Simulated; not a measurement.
An input for the program (ThB6):

Contents of input.yaml:

```yaml
crystal:
  lattice:
    - [4.0931, 0.0, 0.0]
    - [0.0, 4.0931, 0.0]
    - [0.0, 0.0, 4.0931]
  atoms:
    - { symbol: Th, position: [0.0, 0.0, 0.0] }
    - { symbol: B, position: [0.5, 0.5, 0.803] }
    - { symbol: B, position: [0.5, 0.5, 0.197] }
    - { symbol: B, position: [0.5, 0.803, 0.5] }
    - { symbol: B, position: [0.803, 0.5, 0.5] }
    - { symbol: B, position: [0.5, 0.197, 0.5] }
    - { symbol: B, position: [0.197, 0.5, 0.5] }
hamiltonian:
  xc: pbesol
  pseudopotentials: { kind: nc, accuracy: stringent }
  dispersion: d3bj
kpoints:
  mp_grid: { grid: [7, 7, 7] }
scf:
  occupations: { method: gaussian, width: 0.025 }
  n_extra_bands: 28
  initial_density: { chi_scale: 0.3 }
output:
  eigenvalues: true
  optics: { e_range: [0, 14], sigma: 0.05, nscf_kmesh: { grid: [10, 10, 10] } }
```

Potentials or basis: PseudoDojo stringent with own actinide files.

Launch:

```sh
$ dft run input.yaml --threads 4 --pin off --max-ram 10240MiB --backend cpu --events-out ev --progress --plain --runs-dir out
```

Task: How does this run end?

Result: The run stopped without a result. It printed:

Output:

```text
Error: no pseudopotential record for Th at <dir> Nothing was run.
  By this build's list the table `kind: nc`, `accuracy: stringent` of `hamiltonian.pseudopotentials` has no Th in this build's library.
Fix: take Th from another table that serves this run, or name a record of your own for Th alone.
  `kind` and `accuracy`, with `source`, `level` and `core` left out, under `hamiltonian.pseudopotentials` apply to every element of the deck. For PBEsol this build's library has files of Th, which may not all serve this run, under
    kind: nc       accuracy: standard
  To change Th alone, name a record of the deck's `kind` under `hamiltonian.pseudopotentials.paw`, as `Th: <path>` (`python -m dft.pseudopotential add <file.upf> <file.paw>` makes one from a UPF file).
  `python` is the interpreter of the environment that holds the engine's wheel, or a checkout's `.venv/bin/python`.
```

Run time: the run behind this (7 atoms in its input) lasted 0.03 s of wall time on 4 threads of Arm Neoverse V1, with a peak memory of 0.065 GiB. The host was shared, and the program was a development build.
